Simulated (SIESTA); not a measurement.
**HgTe: equation of state with PBEsol**

HgTe:

```
Hg Te
1.0
     4.66293    0.00000    0.00000
    -2.33146    4.03821    0.00000
     0.00000    0.00000   10.40800
Hg Te
3 3
Direct
  0.00000 0.31168 0.33333
  0.31168 0.00000 0.66667
  0.68832 0.68832 0.00000
  0.00000 0.48628 0.83333
  0.48628 0.00000 0.16667
  0.51372 0.51372 0.50000
```

Measurements of this composition are mostly on another form, of space group No. 216.

* Program: SIESTA 5.4.2
* Task: equation of state
* Functional: PBEsol
* Potentials or basis: PseudoDojo 0.4 standard (PBEsol files)
* Basis: DZP (energy shift 0.003 Ry; two zetas on semicore shells)
* Grid cutoff: 800 Ry
* Energy shift: 0.003 Ry
* k mesh: 7 × 7 × 3
* Occupations: fermi-dirac, width 0.05 eV
* Spin: no spin polarisation

```
Equilibrium volume                        : 31.07 Å³/atom
Bulk modulus at fixed shape and positions : 50 GPa
Pressure derivative of the bulk modulus   : 4.8 (rough: it moves with the points fitted)
```

Energy against volume, from the lowest point:
```tsv
volume (Å³/atom)	energy (meV/atom)
30.704	0.29
31.357	0.00
32.010	3.83
32.664	11.14
33.317	21.63
33.970	34.86
34.623	50.62
```

All runs of the series together: 8.6 min on 1 thread of Arm Neoverse V1, on a shared host.

Caveat: short orbitals over semicore shells can move pressures by several GPa; the cell was scaled at fixed shape and fractional positions, which overstates the stiffness of a crystal with free parameters, most of all of layers and chains; the basis of atomic orbitals isn't converged, which shifts pressures, moduli and gaps. The run has no spin-orbit coupling, so splittings on Hg, Te are missing.
